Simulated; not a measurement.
# SbOF: one candidate structure, part 2 of 4

Where does SbOF go from the start given, structure reported for this formula (Pnma, No. 62)?

DFT PBE, scalar-relativistic, plane waves, PAW. Earlier steps stand in the parts before.

### Step 3. Coarse relaxation

input.yaml reads:

```yaml
crystal:
  lattice:
    - [8.873, 0.0, 0.0]
    - [0.0, 4.099, 0.0]
    - [0.0, 0.0, 5.483]
  atoms:
    - { symbol: Sb, position: [0.07071, 0.25, 0.21242] }
    - { symbol: Sb, position: [0.42929, 0.75, 0.71242] }
    - { symbol: Sb, position: [0.57071, 0.25, 0.28758] }
    - { symbol: Sb, position: [0.92929, 0.75, 0.78758] }
    - { symbol: O, position: [0.0542, 0.75, 0.0903] }
    - { symbol: O, position: [0.4458, 0.25, 0.5903] }
    - { symbol: O, position: [0.5542, 0.75, 0.4097] }
    - { symbol: O, position: [0.9458, 0.25, 0.9097] }
    - { symbol: F, position: [0.2662, 0.25, 0.0473] }
    - { symbol: F, position: [0.2338, 0.75, 0.5473] }
    - { symbol: F, position: [0.7662, 0.25, 0.4527] }
    - { symbol: F, position: [0.7338, 0.75, 0.9527] }
basis:
  ecutwfc: 420
kpoints:
  mp_grid: { grid: [2, 4, 4] }
hamiltonian:
  xc: pbe
scf:
  occupations: { method: gaussian, width: 0.1 }
  lower_state_search: "off"
output:
  forces: true
  stress: true
  eigenvalues: true
relax:
  adjacent_minimum: "off"
  f_tol: 0.04
  max_steps: 70
  cell: { stress_tol: 0.4 }
```

The run is started by

```bash
> dft run input.yaml --threads 1 --pin off --max-ram 2560MiB --backend cpu --events-out ev --progress --plain --runs-dir out
```

Standard output:

```text
Warning: RAYON_NUM_THREADS=1 ignored (pool sized by the plan → 1); use --threads N
Engine: dft, aarch64-unknown-linux-gnu
Pseudopotentials: kind: paw
Pseudopotential: Sb, paw, valence charge 15, recommended cutoff 420 eV (normal), Sb.paw
Pseudopotential: O, paw, valence charge 6, recommended cutoff 420 eV (normal), O.paw
Pseudopotential: F, paw, valence charge 7, recommended cutoff 420 eV (normal), F.paw
Functional definition: PBE
  parameter kappa = 0.804
  parameter beta = 0.06672455060314922
  exchange = pbe_x(kappa = kappa, mu = beta*pi^2/3)
  correlation = pbe_c(beta = beta)
Crystal: 12 atoms, lattice volume = 199.419 Å³
Basis set: ecut = 420 eV, 3923 PW (Γ), exchange–correlation on 120×60×80 points (8 copies of the dense FFT grid, shifted against one another)
Bands: 68, of which v1, the nominal top of the filled ones, is band 56 counted from 1 (55 counted from 0)
Symmetry: 8 space group operations
Space group: Pnma (ITA 62), of the structure as read, at distance tolerance 5.8e-5 Å
k-points: 18 of 32
Non-local potential: Sb, projectors of the file, l = 0: 2, l = 1: 2, l = 2: 2, l = 3: 2
Non-local potential: O, projectors of the file, l = 0: 2, l = 1: 2, l = 2: 1
Non-local potential: F, projectors of the file, l = 0: 2, l = 1: 2, l = 2: 1
PAW form: soft (Blöchl's): semilocal exchange-correlation on the pseudo side does not see the compensation charge
PAW one-centre angular grid: Sb, 590 points (default); XC on 64 Gauss nodes
PAW one-centre angular grid: O, 110 points (default); XC on 64 Gauss nodes
PAW one-centre angular grid: F, 110 points (default); XC on 64 Gauss nodes
Initial density: superposition of atomic densities (neutral atoms: chi_scale 0, normalization atom), corrected by the library's trained network
Initial wavefunctions: pseudopotential atomic-orbital guess
Functional: x = pbe(κ = 0.804, μ = 0.2195149727645171), c = pbe(β = 0.06672455060314922)
SCF iter   1: F=—  HF=-31441.272719 eV  |F-HF|=—  |Δ(HF+E_count)|=         —  Δρ=1.72e-3  dr2=2.67e-3  ethr=1.77e-3  ⟨swp⟩=6.2  Hψ=5096  notcnv=0
preconditioner: auto → Resta (q_TF=auto, 2.478 Å⁻¹)  ε∞=2.8  [insulator: Δε(μ)=3.309 eV  Ē_g=20.775 eV  σ=0.100 eV  W_gap=1.00  n_scr=56 (ndim 8)  ℏωp=27.8 eV  f_vac=0.116  D(μ)=0.00/eV (n_scr^D=0)  ε∞_Penn≈2.8]
SCF iter   2: F=—  HF=-31441.273532 eV  |F-HF|=—  |Δ(HF+E_count)|=   8.13e-4  Δρ=8.73e-4  dr2=5.90e-4  ethr=2.39e-6  ⟨swp⟩=2.1  Hψ=2352  notcnv=0
SCF iter   3: F=—  HF=-31441.274309 eV  |F-HF|=—  |Δ(HF+E_count)|=   7.77e-4  Δρ=4.16e-4  dr2=1.40e-4  ethr=5.26e-7  ⟨swp⟩=3.0  Hψ=2142  notcnv=0
SCF iter   4: F=—  HF=-31441.274623 eV  |F-HF|=—  |Δ(HF+E_count)|=   3.14e-4  Δρ=1.13e-4  dr2=1.57e-5  ethr=1.25e-7  ⟨swp⟩=3.0  Hψ=2142  notcnv=0
SCF iter   5: F=—  HF=-31441.274956 eV  |F-HF|=—  |Δ(HF+E_count)|=   3.34e-4  Δρ=4.02e-5  dr2=2.89e-6  ethr=1.40e-8  ⟨swp⟩=2.0  Hψ=1782  notcnv=0
SCF iter   6: F=—  HF=-31441.274958 eV  |F-HF|=—  |Δ(HF+E_count)|=   1.99e-6  Δρ=2.16e-5  dr2=7.88e-7  ethr=2.58e-9  ⟨swp⟩=2.0  Hψ=2142  notcnv=0
SCF iter   7: F=-31441.274958 eV  HF=-31441.274958 eV  |F-HF|=1.07e-8  |Δ(HF+E_count)|=   9.33e-8  Δρ=7.44e-6  dr2=9.86e-8  ethr=8.93e-11  ⟨swp⟩=8.7  Hψ=5781  notcnv=0
SCF 1 converged in 7 iterations: F = -31441.274958 eV  dr2 = 9.86e-8
relax step   1: F+E_penalty+E_count = -31441.27495814 eV  Δ(F+E_penalty+E_count) = +0.000e0 eV  max|allowed force component| = 9.033e-1 eV/Å  Δτ_max = 0.0000 Å  P = +5.657 GPa  Ω = 199.419 Å³  (7 SCF iters, dr2 threshold 1.00e-7 eV, accepted)
Crystal: 12 atoms, lattice volume = 221.187 Å³
Basis set: ecut = 420 eV, 4309 PW (Γ), exchange–correlation on 120×60×80 points (8 copies of the dense FFT grid, shifted against one another)
Initial density: handed on by an earlier stage of this run
Initial wavefunctions: those handed on with the density
iter 1 solved again at ethr=3.65e-4 eV; its pass at ethr=3.10e-3 eV (dr2=4.08e-1 eV) is discarded
SCF iter   1: F=—  HF=-31441.477079 eV  |F-HF|=—  |Δ(HF+E_count)|=         —  Δρ=1.30e-2  dr2=4.09e-1  ethr=3.65e-4  ⟨swp⟩=1.0  Hψ=6505  notcnv=0
preconditioner: auto → Resta (q_TF=auto, 2.436 Å⁻¹)  ε∞=2.7  [insulator: Δε(μ)=3.227 eV  Ē_g=20.374 eV  σ=0.100 eV  W_gap=1.00  n_scr=56 (ndim 8)  ℏωp=26.4 eV  f_vac=0.179  D(μ)=0.00/eV (n_scr^D=0)  ε∞_Penn≈2.7]
SCF iter   2: F=—  HF=-31441.384791 eV  |F-HF|=—  |Δ(HF+E_count)|=   9.23e-2  Δρ=7.92e-3  dr2=8.52e-2  ethr=3.65e-4  ⟨swp⟩=2.5  Hψ=1891  notcnv=0
SCF iter   3: F=—  HF=-31441.369079 eV  |F-HF|=—  |Δ(HF+E_count)|=   1.57e-2  Δρ=2.97e-3  dr2=2.38e-2  ethr=7.60e-5  ⟨swp⟩=2.1  Hψ=1783  notcnv=0  defer=79
SCF iter   4: F=—  HF=-31441.365294 eV  |F-HF|=—  |Δ(HF+E_count)|=   3.79e-3  Δρ=1.47e-3  dr2=6.09e-3  ethr=2.12e-5  ⟨swp⟩=2.6  Hψ=1511  notcnv=0  defer=79
SCF iter   5: F=—  HF=-31441.364177 eV  |F-HF|=—  |Δ(HF+E_count)|=   1.12e-3  Δρ=4.56e-4  dr2=5.27e-4  ethr=5.44e-6  ⟨swp⟩=2.4  Hψ=1826  notcnv=0  defer=79
SCF iter   6: F=—  HF=-31441.364219 eV  |F-HF|=—  |Δ(HF+E_count)|=   4.19e-5  Δρ=1.23e-4  dr2=3.48e-5  ethr=4.70e-7  ⟨swp⟩=2.0  Hψ=1770  notcnv=0  defer=79
SCF iter   7: F=—  HF=-31441.364265 eV  |F-HF|=—  |Δ(HF+E_count)|=   4.62e-5  Δρ=2.70e-5  dr2=1.96e-6  ethr=3.10e-8  ⟨swp⟩=2.0  Hψ=1608  notcnv=0  defer=79
SCF iter   8: F=-31441.364269 eV  HF=-31441.364269 eV  |F-HF|=1.66e-7  |Δ(HF+E_count)|=   4.41e-6  Δρ=5.31e-6  dr2=6.53e-8  ethr=1.07e-9  ⟨swp⟩=10.6  Hψ=5354  notcnv=0
SCF 2 converged in 8 iterations: F = -31441.364269 eV  dr2 = 6.53e-8
relax step   2: F+E_penalty+E_count = -31441.36426943 eV  Δ(F+E_penalty+E_count) = -8.931e-2 eV  max|allowed force component| = 1.334e-1 eV/Å  Δτ_max = 0.0474 Å  P = -0.576 GPa  Ω = 221.187 Å³  energy of the carried Pulay correction = -6.529e-2 eV  (8 SCF iters, dr2 threshold 1.20e-6 eV, accepted)
Crystal: 12 atoms, lattice volume = 215.746 Å³
Basis set: ecut = 420 eV, 4213 PW (Γ), exchange–correlation on 120×60×80 points (8 copies of the dense FFT grid, shifted against one another)
iter 1 solved again at ethr=5.21e-5 eV; its pass at ethr=3.10e-3 eV (dr2=5.84e-2 eV) is discarded
SCF iter   1: F=—  HF=-31441.425198 eV  |F-HF|=—  |Δ(HF+E_count)|=         —  Δρ=8.15e-3  dr2=5.95e-2  ethr=5.21e-5  ⟨swp⟩=1.0  Hψ=5242  notcnv=0
preconditioner: auto → Resta (q_TF=auto, 2.446 Å⁻¹)  ε∞=2.7  [insulator: Δε(μ)=3.360 eV  Ē_g=20.414 eV  σ=0.100 eV  W_gap=1.00  n_scr=56 (ndim 8)  ℏωp=26.8 eV  f_vac=0.146  D(μ)=0.00/eV (n_scr^D=0)  ε∞_Penn≈2.7]
SCF iter   2: F=—  HF=-31441.414034 eV  |F-HF|=—  |Δ(HF+E_count)|=   1.12e-2  Δρ=4.13e-3  dr2=1.07e-2  ethr=5.21e-5  ⟨swp⟩=2.8  Hψ=2442  notcnv=0
SCF iter   3: F=—  HF=-31441.413380 eV  |F-HF|=—  |Δ(HF+E_count)|=   6.54e-4  Δρ=1.82e-3  dr2=2.65e-3  ethr=9.56e-6  ⟨swp⟩=2.0  Hψ=1628  notcnv=0
SCF iter   4: F=—  HF=-31441.413330 eV  |F-HF|=—  |Δ(HF+E_count)|=   4.98e-5  Δρ=4.07e-4  dr2=2.08e-4  ethr=2.36e-6  ⟨swp⟩=2.0  Hψ=1633  notcnv=0
SCF iter   5: F=—  HF=-31441.414032 eV  |F-HF|=—  |Δ(HF+E_count)|=   7.01e-4  Δρ=1.68e-4  dr2=5.38e-5  ethr=1.85e-7  ⟨swp⟩=2.1  Hψ=1788  notcnv=0
SCF iter   6: F=—  HF=-31441.414030 eV  |F-HF|=—  |Δ(HF+E_count)|=   2.19e-6  Δρ=6.24e-5  dr2=4.86e-6  ethr=4.81e-8  ⟨swp⟩=2.0  Hψ=1728  notcnv=0
SCF iter   7: F=-31441.414034 eV  HF=-31441.414033 eV  |F-HF|=5.51e-7  |Δ(HF+E_count)|=   3.52e-6  Δρ=1.44e-5  dr2=3.23e-7  ethr=1.04e-9  ⟨swp⟩=6.4  Hψ=4917  notcnv=0
SCF 3 converged in 7 iterations: F = -31441.414034 eV  dr2 = 3.23e-7
relax step   3: F+E_penalty+E_count = -31441.41403369 eV  Δ(F+E_penalty+E_count) = -4.976e-2 eV  max|allowed force component| = 1.592e-1 eV/Å  Δτ_max = 0.0509 Å  P = +0.285 GPa  Ω = 215.746 Å³  energy of the carried Pulay correction = -4.960e-2 eV  (7 SCF iters, dr2 threshold 1.17e-6 eV, accepted)
[... 12 lines left out ...]
relax step   4: F+E_penalty+E_count = -31441.43049215 eV  Δ(F+E_penalty+E_count) = -1.646e-2 eV  max|allowed force component| = 1.964e-1 eV/Å  Δτ_max = 0.0323 Å  P = -0.316 GPa  Ω = 211.934 Å³  energy of the carried Pulay correction = -3.838e-2 eV  (7 SCF iters, dr2 threshold 1.20e-6 eV, accepted)
[... 11 lines left out ...]
relax step   5: F+E_penalty+E_count = -31441.43435232 eV  Δ(F+E_penalty+E_count) = -3.860e-3 eV  max|allowed force component| = 3.390e-2 eV/Å  Δτ_max = 0.0181 Å  P = -0.043 GPa  Ω = 212.711 Å³  energy of the carried Pulay correction = -4.068e-2 eV  (6 SCF iters, dr2 threshold 1.20e-6 eV, accepted)
[... 10 lines left out ...]
relax step   6: F+E_penalty+E_count = -31441.49590317 eV  Δ(F+E_penalty+E_count) = -6.155e-2 eV  max|allowed force component| = 3.402e-2 eV/Å  Δτ_max = 0.0000 Å  P = +0.452 GPa  Ω = 212.711 Å³  stress off target by 6.43e-1 GPa  SCF on the basis re-selected at this cell (its energy is not comparable with the rows above)  (6 SCF iters)
[... 13 lines left out ...]
relax step   7: F+E_penalty+E_count = -31441.49563395 eV  Δ(F+E_penalty+E_count) = +2.692e-4 eV  max|allowed force component| = 2.225e-2 eV/Å  Δτ_max = 0.0270 Å  P = +0.199 GPa  Ω = 216.914 Å³  energy of the carried Pulay correction = -1.351e-2 eV  (7 SCF iters, dr2 threshold 1.03e-6 eV, accepted)
iter 1 solved again at ethr=4.08e-7 eV; its pass at ethr=3.10e-3 eV (dr2=4.57e-4 eV) is discarded
SCF iter   1: F=—  HF=-31441.509615 eV  |F-HF|=—  |Δ(HF+E_count)|=         —  Δρ=2.24e-4  dr2=1.41e-5  ethr=4.08e-7  ⟨swp⟩=2.9  Hψ=7786  notcnv=0
preconditioner: auto → Resta (q_TF=auto, 2.444 Å⁻¹)  ε∞=2.7  [insulator: Δε(μ)=3.371 eV  Ē_g=20.354 eV  σ=0.100 eV  W_gap=1.00  n_scr=56 (ndim 8)  ℏωp=26.7 eV  f_vac=0.152  D(μ)=0.00/eV (n_scr^D=0)  ε∞_Penn≈2.7]
SCF iter   2: F=—  HF=-31441.510281 eV  |F-HF|=—  |Δ(HF+E_count)|=   6.66e-4  Δρ=1.05e-4  dr2=4.34e-6  ethr=1.26e-8  ⟨swp⟩=2.0  Hψ=1872  notcnv=0
SCF iter   3: F=—  HF=-31441.510421 eV  |F-HF|=—  |Δ(HF+E_count)|=   1.40e-4  Δρ=4.74e-5  dr2=5.69e-7  ethr=3.88e-9  ⟨swp⟩=2.0  Hψ=1562  notcnv=0
SCF iter   4: F=—  HF=-31441.510452 eV  |F-HF|=—  |Δ(HF+E_count)|=   3.05e-5  Δρ=2.91e-6  dr2=1.44e-8  ethr=5.08e-10  ⟨swp⟩=2.0  Hψ=1872  notcnv=0
SCF iter   5: F=—  HF=-31441.510452 eV  |F-HF|=—  |Δ(HF+E_count)|=   1.47e-8  Δρ=2.36e-6  dr2=1.09e-8  ethr=6.86e-12  ⟨swp⟩=6.9  Hψ=4472  notcnv=0
SCF iter   6: F=-31441.510452 eV  HF=-31441.510452 eV  |F-HF|=5.17e-10  |Δ(HF+E_count)|=   2.16e-9  Δρ=3.60e-7  dr2=3.33e-10  ethr=6.86e-12  ⟨swp⟩=3.0  Hψ=3870  notcnv=0
SCF 8 converged in 6 iterations: F = -31441.510452 eV  dr2 = 3.33e-10
relax step   8: F+E_penalty+E_count = -31441.51045188 eV  Δ(F+E_penalty+E_count) = -1.482e-2 eV  max|allowed force component| = 2.139e-2 eV/Å  Δτ_max = 0.0000 Å  P = +0.247 GPa  Ω = 216.914 Å³  stress off target by 3.14e-1 GPa  SCF on the basis re-selected at this cell (its energy is not comparable with the rows above)  (6 SCF iters)
basis re-selected at this cell: Δ(F+E_penalty+E_count) = -1.482e-2 eV, ΔP = +0.048 GPa vs the last step (what re-selecting the basis moved, of the pressure what is left beyond the Pulay correction that the steps carried, after the strain that the cell walked since its last selection, with what the two solves' SCF thresholds leave and, on support functions, any second-order correction that the steps lacked; it is no measure of the basis error at this ecutwfc). This SCF's stress stands 3.14e-1 GPa from its target on what of the cell is left free (relax.cell.stress_tol is 4.00e-1 GPa) and its largest allowed force component is 2.14e-2 eV/Å (relax.f_tol is 4.00e-2 eV/Å): within both
SCF converged after 6 iterations
Free energy (F): -31441.510452 eV
Harris-Foulkes:  -31441.510452 eV  (|F-HF|=5.17e-10)
Internal energy: -31441.510452 eV  (E = F + TS)
E sigma→0 (E₀):  -31441.510452 eV
Fermi energy:    6.622359 eV
--- Per-component energies (eV) ---
  E_band       = -1106.276245
  E_kinetic    = 2349.775682
  E_local      = -11851.377855  (includes V_loc(G=0)·N_el)
  E_nonlocal   = 1937.855557
  E_hartree    = 5004.384183
  E_xc         = -1165.677727
  E_vxc        = -1166.826409  (∫ρ·V_xc dr)
  E_paw        = -19735.875846  (= ΣΔE_a)
  E_vpaw       = -2384.489645  (= ΣTr[D̂ρ^β])
  E_aug_tail   = 0.017908  (compensation charges beyond the density's cutoff)
  E_ewald      = -7980.612354
  E_smearing   = -0.000000  (= −TS)
  E_closure    = 0.000000  (closes the sum)
  Σ components = -31441.510452   (vs F -31441.510452, Δ=0.00e0)
--- Forces (eV/Å), atoms counted from 1 ---
  atom   1  Sb    -0.00722306    -0.00000000    -0.00457220
  atom   2  Sb     0.00722306    -0.00000000    -0.00457220
  atom   3  Sb    -0.00722306     0.00000000     0.00457220
  atom   4  Sb     0.00722306     0.00000000     0.00457220
  atom   5  O      0.00828435     0.00000000    -0.02138718
  atom   6  O     -0.00828435     0.00000000    -0.02138718
  atom   7  O      0.00828435    -0.00000000     0.02138718
  atom   8  O     -0.00828435    -0.00000000     0.02138718
  atom   9  F      0.00797248    -0.00000000     0.01051968
  atom  10  F     -0.00797248    -0.00000000     0.01051968
  atom  11  F      0.00797248     0.00000000    -0.01051968
  atom  12  F     -0.00797248     0.00000000    -0.01051968
  max |Σ_I F_I| component: 1.39e-17 eV/Å
--- Stress (GPa, compression-positive) ---
        0.179843      -0.000000       0.000000
       -0.000000       0.248591       0.000000
        0.000000       0.000000       0.313592
  P = ⅓ Tr σ = 0.2473 GPa (2.473 kbar)
--- Band table (eV; the first three rows and the last of 18) ---
  k-point 0: bands = ["-23.5239", "-23.5179", "-23.4970", "-23.4865", "-23.3942", "-23.3919", "-23.3919", "-23.3896", "-23.3863", "-23.3854", "-23.3434", "-23.3434", "-23.3099", "-23.3095", "-23.2835", "-23.2825", "-23.2585", "-23.2582", "-23.2576", "-23.2575", "-17.4109", "-17.3695", "-17.3226", "-17.2670", "-13.5829", "-13.5278", "-11.5048", "-11.4998", "-3.4261", "-3.2470", "-2.0582", "-1.1295", "-0.9846", "-0.9791", "0.0122", "0.3372", "0.3511", "0.4042", "1.0281", "1.0376", "1.1655", "1.3250", "1.6712", "1.7515", "1.7526", "1.8385", "1.8781", "2.3601", "2.3697", "2.3703", "2.4427", "2.8397", "3.6763", "3.8160", "4.6489", "4.9381", "8.6702", "8.7605", "9.8784", "10.0133", "10.3543", "10.7284", "11.3025", "11.4556", "11.5360", "11.6286", "11.8695", "11.8722"]
  k-point 1: bands = ["-23.5237", "-23.5198", "-23.4946", "-23.4874", "-23.3934", "-23.3920", "-23.3920", "-23.3901", "-23.3863", "-23.3857", "-23.3432", "-23.3432", "-23.3089", "-23.3086", "-23.2840", "-23.2832", "-23.2593", "-23.2591", "-23.2572", "-23.2571", "-17.3983", "-17.3540", "-17.3358", "-17.2815", "-13.5728", "-13.5338", "-11.5065", "-11.5029", "-3.5078", "-3.3758", "-1.8281", "-1.0943", "-1.0842", "-0.9908", "-0.0018", "0.1236", "0.4371", "0.7050", "1.0543", "1.0762", "1.1408", "1.2576", "1.6571", "1.7534", "1.7749", "1.8165", "1.9551", "2.3872", "2.4236", "2.4345", "2.5130", "2.8582", "3.6757", "3.7711", "4.5266", "4.6848", "8.7174", "8.9006", "10.0315", "10.0688", "10.2649", "10.3100", "10.9343", "11.1459", "11.2808", "11.6936", "12.0261", "12.3604"]
  k-point 2: bands = ["-23.5224", "-23.5224", "-23.4904", "-23.4904", "-23.3920", "-23.3920", "-23.3916", "-23.3916", "-23.3862", "-23.3862", "-23.3430", "-23.3430", "-23.3076", "-23.3076", "-23.2842", "-23.2842", "-23.2601", "-23.2601", "-23.2568", "-23.2568", "-17.3674", "-17.3674", "-17.3173", "-17.3173", "-13.5512", "-13.5512", "-11.5071", "-11.5071", "-3.5343", "-3.5343", "-1.4028", "-1.4028", "-1.0279", "-1.0279", "0.0057", "0.0057", "0.6439", "0.6439", "1.1307", "1.1307", "1.1357", "1.1357", "1.7169", "1.7169", "1.7747", "1.7747", "2.3924", "2.3924", "2.4148", "2.4148", "2.7234", "2.7234", "3.6754", "3.6754", "4.3940", "4.3940", "8.9814", "8.9814", "9.7524", "9.7524", "10.5099", "10.5099", "10.8534", "10.8534", "11.1722", "11.1722", "12.4860", "12.4860"]
  k-point 17: bands = ["-23.4924", "-23.4924", "-23.4924", "-23.4924", "-23.3912", "-23.3912", "-23.3912", "-23.3912", "-23.3687", "-23.3687", "-23.3687", "-23.3687", "-23.2856", "-23.2856", "-23.2856", "-23.2856", "-23.2626", "-23.2626", "-23.2626", "-23.2626", "-17.3215", "-17.3215", "-17.3215", "-17.3215", "-12.6134", "-12.6134", "-12.6134", "-12.6134", "-3.7571", "-3.7571", "-3.7571", "-3.7571", "0.2870", "0.2870", "0.2870", "0.2870", "0.8398", "0.8398", "0.8398", "0.8398", "1.6949", "1.6949", "1.6949", "1.6949", "2.3790", "2.3790", "2.3790", "2.3790", "3.0784", "3.0784", "3.0784", "3.0784", "4.3136", "4.3136", "4.3136", "4.3136", "9.2343", "9.2343", "9.2343", "9.2343", "9.6719", "9.6719", "9.6719", "9.6719", "12.1172", "12.1172", "12.1172", "12.1172"]
--- Relaxed structure (6 steps of the walk, 6 accepted, 2 SCFs on fresh bases) ---
  F+E_penalty+E_count = -31441.51045188 eV   max|allowed force component| = 2.139e-2 eV/Å   (the final SCF, on the basis selected at the relaxed cell)
  cell:  # Å, volume = 216.9141 Å³
    - [8.967274850971824, 0.0, 0.0]
    - [0.0, 4.179470792241793, 0.0]
    - [0.0, 0.0, 5.7877012341210134]
  atoms:
    - { symbol: Sb, position: [0.06939367809405819, 0.24999999999999997, 0.20469668210230027] }
    - { symbol: Sb, position: [0.4306063219059418, 0.75, 0.7046966821023004] }
    - { symbol: Sb, position: [0.5693936780940582, 0.24999999999999997, 0.29530331789769976] }
    - { symbol: Sb, position: [0.9306063219059417, 0.75, 0.7953033178976997] }
    - { symbol: O, position: [0.049468886775471364, 0.75, 0.09323359839235491] }
    - { symbol: O, position: [0.4505311132245286, 0.24999999999999997, 0.593233598392355] }
    - { symbol: O, position: [0.5494688867754715, 0.75, 0.40676640160764516] }
    - { symbol: O, position: [0.9505311132245285, 0.24999999999999997, 0.9067664016076451] }
    - { symbol: F, position: [0.2701883725239367, 0.24999999999999997, 0.055034727343461994] }
    - { symbol: F, position: [0.22981162747606326, 0.75, 0.555034727343462] }
    - { symbol: F, position: [0.7701883725239367, 0.24999999999999997, 0.44496527265653807] }
    - { symbol: F, position: [0.7298116274760632, 0.75, 0.944965272656538] }
```

It took 3 min on 1 thread of Arm Neoverse V1, shared host; peak memory 0.54 GiB.

Step by step:

| step | energy from step 1 (eV/cell) | largest force component (eV/Å) | pressure (GPa) | volume (Å³) |
| --- | --- | --- | --- | --- |
| 1 | 0.0000 | 0.9033 | 5.66 | 199.42 |
| 2 | -0.0893 | 0.1334 | -0.58 | 221.19 |
| 3 | -0.1391 | 0.1592 | 0.29 | 215.75 |
| 4 | -0.1555 | 0.1964 | -0.32 | 211.93 |
| 5 | -0.1594 | 0.0339 | -0.04 | 212.71 |
| 6 | -0.2209 | 0.0340 | 0.45 | 212.71 |
| 7 | -0.2207 | 0.0223 | 0.20 | 216.91 |
| 8 | -0.2355 | 0.0214 | 0.25 | 216.91 |

Step 1 is the start. Steps 6, 8 each repeat the geometry before them on a plane-wave basis chosen anew, so the energy can jump there without any move.

|  | before | after | change |
| --- | --- | --- | --- |
| a (Å) | 8.873 | 8.967 | +1.1 % |
| b (Å) | 4.099 | 4.179 | +2.0 % |
| c (Å) | 5.483 | 5.788 | +5.6 % |
| volume (Å³/atom) | 16.62 | 18.08 | +8.8 % |
| shortest distance (Å) | 1.957 | 1.998 | +2.1 % |
| space group (0.01 Å) | Pnma | Pnma | same |

The end holds layers, chains or molecules that no bond joins, and this functional has no dispersion term, so the space between them comes out too large.

The run keeps the 8 symmetry operations of the start, so it could not have lowered the symmetry.

[end of part 2 of 4]
